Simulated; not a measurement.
## TiAu under pressure: fit and missing row

TiAu, Pm-3m, a = 3.242 Å. The structure is a COD entry; whether it is the stable form wasn't checked. The program: r2SCAN, PAW, 500 eV, Γ-centred 14×14×14 mesh on 2 atoms, Gaussian smearing 0.10 eV; no spin polarisation. Cell and atoms are relaxed at each pressure, and no other structure is tried, so the rows at high pressure may lie past a change of phase.

```tsv
V (Å³/atom)	P (GPa)
?	59.93
14.817	29.99
15.726	15.00
16.267	8.00
16.728	2.96
17.036	-0.01
17.387	-3.03
```

Task: Take V0 = 17.036 Å³/atom, count pressures from its P0 = -0.01 GPa, fit the third-order Birch–Murnaghan form to the other rows, and predict the missing volume.

Result: With the Eulerian strain f = ½[(V0/V)^(2/3) − 1] and y = (P − P0)/[3f(1 + 2f)^(5/2)], the form is the line y = B0 + 1.5 B0 (B0′ − 4) f. Rows (f, y): 0.04875, 162.6; 0.02740, 159.8; 0.01564, 158.1; 0.00612, 156.9; -0.00675, 154.3. Means f = 0.01823, y = 158.34; Σ(Δf)² = 0.001793, ΣΔfΔy = 0.2624; the slope is their ratio. y = 155.7 + 146.3 f GPa, so B0 = 155.7 GPa and B0′ = 4 + 2 × (146.3)/(3 × 155.7) = 4.63. P = 59.93 GPa is met at f = 0.08165 (y = 167.65), so V = V0 (1 + 2f)^(−3/2) = 13.578 Å³/atom. The run gave 13.555 Å³/atom, so the fit is 0.023 Å³/atom too high, 0.6 % of the span of the series, against an rms of 0.001 Å³/atom on the fitted rows. The row lies outside the fitted range. The points of y bend away from a line: a fourth-order term fitted to them gives P = 59.81 GPa at this row's volume (the line 60.61, the run 59.93).

Spin polarisation was left out, and a magnetic state may lie lower. Spin–orbit coupling is left out, which can shift energies with elements as heavy as these.

Cost: 7 of the runs behind this (inputs of 2 atoms) took 35 to 49 s of wall time each (median 36 s), on one thread of Arm Neoverse V1. For example: r2SCAN cell relaxation, 49 s. Launch command: `dft run input.yaml --threads 1 --pin off --max-ram 2560MiB --backend cpu --events-out ev --progress --plain --runs-dir out`. The hosts were shared, and the program was a development build.
